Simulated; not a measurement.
**MgAu: hydrostatic pressure series**

These are results of DFT PBE, scalar-relativistic, plane waves, PAW, not measurements. Settings: 420 eV cutoff, 14×14×14 k-mesh, Gaussian smearing of 0.10 eV, no spin polarisation.

Reference structure (relaxed):

```yaml
crystal:
  lattice:
    - [3.30552, 0.00000, 0.00000]
    - [0.00000, 3.30552, 0.00000]
    - [0.00000, 0.00000, 3.30552]
  atoms:
    - { symbol: Mg, position: [0.50000, 0.50000, 0.50000] }
    - { symbol: Au, position: [0.00000, 0.00000, 0.00000] }
```

Cell and atoms are relaxed at each pressure within the symmetry of the start, at zero temperature, so transitions that lower the symmetry aren't seen. The k-mesh given is that at zero pressure and may differ at others. a, b and c are the lengths of the cell vectors above.

Spin–orbit coupling is left out, which can shift energies with elements as heavy as these.

```tsv
P (GPa)	V (Å³/atom)	V/V0	a (Å)	b (Å)	c (Å)
-1	18.29	1.013	3.319	3.319	3.319
0	18.06	1.000	3.306	3.306	3.306
1	17.85	0.988	3.293	3.293	3.293
4	17.29	0.957	3.258	3.258	3.258
12	16.15	0.895	3.185	3.185	3.185
25	14.91	0.826	3.101	3.101	3.101
50	13.41	0.743	2.994	2.994	2.994
90	11.99	0.664	2.884	2.884	2.884
```

Task: What bulk modulus and pressure derivative fit these points?

Result: A third-order Birch–Murnaghan fit gives B0 = 83 GPa and B0' = 4.7.

Timing: 8 of the runs behind this (inputs of 2 atoms) took 5.7 to 20 s of wall time each (median 18 s), on 1 to 4 threads of Arm Neoverse V1 (where recorded). Of these: PBE cell relaxation, 5.7 s on 4 threads. Some hosts were shared, so the times are rough. The program was a development build.
